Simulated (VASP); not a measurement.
# Exchange constants from collinear orders: too few electronic steps

NELM ends the electronic loop before EDIFF is reached. The energy and forces of such a run aren't to be used.

Each of these inputs has this fault, where another one for the same material works.

| Material | Functional | What happens |
|---|---|---|
| Fe, Fmmm (no. 69) | PBE | not converged after 8 steps |
| EuO, Fm-3m (no. 225) | PBE+U | not converged after 8 steps |
| MnSb, Fm-3m (no. 225) | PBE+U | not converged after 8 steps |
| NiO, Fm-3m (no. 225) | PBE+U | not converged after 8 steps |
| MnPt, P4/mmm (no. 123) | PBEsol | not converged after 8 steps |
| EuS, Fm-3m (no. 225) | PBE+U | not converged after 8 steps |
| Eu, Im-3m (no. 229) | PBE | not converged after 8 steps |
| MnO, Fm-3m (no. 225) | PBE+U | not converged after 8 steps |

The input for Fe that works:

INCAR.step1:
```
PREC     = Accurate       # precision mode
ENCUT    = 430            # plane-wave cutoff, eV
EDIFF    = 1E-5           # SCF threshold, eV
NELM     = 200            # most SCF steps
ALGO     = Normal         # electronic algorithm
ISMEAR   = 1              # smearing method
SIGMA    = 0.1            # smearing width, eV
LREAL    = False          # projectors in reciprocal space
LASPH    = True           # aspherical terms in the spheres
LMAXMIX  = 4              # l up to which the mixer works
LORBIT   = 11             # projections on sites
LWAVE    = False          # write WAVECAR
LCHARG   = False          # write CHGCAR
GGA      = PE             # functional
ISPIN    = 2              # spin polarisation
AMIX     = 0.2          
BMIX     = 1E-4         
AMIX_MAG = 0.8          
BMIX_MAG = 1E-4         
MAGMOM   = 3.5 3.5 3.5 3.5 3.5 3.5 3.5 3.5 # initial moments
```

INCAR.step2, as INCAR.step1 but for:
```
- MAGMOM = 3.5 3.5 3.5 3.5 3.5 3.5 3.5 3.5
+ MAGMOM = 3.5 3.5 3.5 3.5 -3.5 -3.5 -3.5 -3.5
```

INCAR.step3 to INCAR.step4 change the same tag again: MAGMOM = 3.5 3.5 -3.5 -3.5 -3.5 -3.5 3.5 3.5, 3.5 -3.5 -3.5 3.5 3.5 -3.5 -3.5 3.5.

KPOINTS:
```
Automatic mesh
0
Gamma
  6 6 6
  0 0 0
```

POSCAR:
```
Fe
1.0
    0.0000000000      3.8834793812      3.9302103246
    2.9968794198      0.0000000000      3.9302103246
    2.9968794198      3.8834793812      0.0000000000
Fe
8
Direct
    0.0000000000      0.0000000000      0.0000000000
    0.0000000000      0.0000000000      0.5000000000
    0.0000000000      0.5000000000      0.0000000000
    0.0000000000      0.5000000000      0.5000000000
    0.5000000000      0.0000000000      0.0000000000
    0.5000000000      0.0000000000      0.5000000000
    0.5000000000      0.5000000000      0.0000000000
    0.5000000000      0.5000000000      0.5000000000
```

Commands (each step's output is kept before the next begins):
```
cat potpaw_PBE.64/Fe/POTCAR > POTCAR
cp INCAR.step1 INCAR
mpirun -np 4 vasp_std > vasp.out
rm WAVECAR CHG
cp INCAR.step2 INCAR
mpirun -np 4 vasp_std > vasp.out
rm WAVECAR CHG
cp INCAR.step3 INCAR
mpirun -np 4 vasp_std > vasp.out
rm WAVECAR CHG
cp INCAR.step4 INCAR
mpirun -np 4 vasp_std > vasp.out
```

Changes against the working input:
```
- NELM = 200
+ NELM = 8
```

Cost: 24 timed runs behind this (inputs of 8 to 16 atoms; 8 unconverged or failed) lasted 11 s to 4.8 h of wall time each (median 5.6 min), on 4 to 8 MPI ranks of Intel Xeon 6975P-C (Granite Rapids) or Intel Xeon Platinum 8375C (Ice Lake). For example: PBE+U relaxation (5 runs, 16 atoms), 33 min to 4.8 h each on 4 to 8 MPI ranks; PBEsol relaxation (16 atoms), 2.3 h on 4 MPI ranks; PBE relaxation (2 runs, 8 atoms), 2.1 to 3.7 h each on 4 MPI ranks. Each time covers all that its run computed. The hosts were shared with other jobs, which can slow a run.
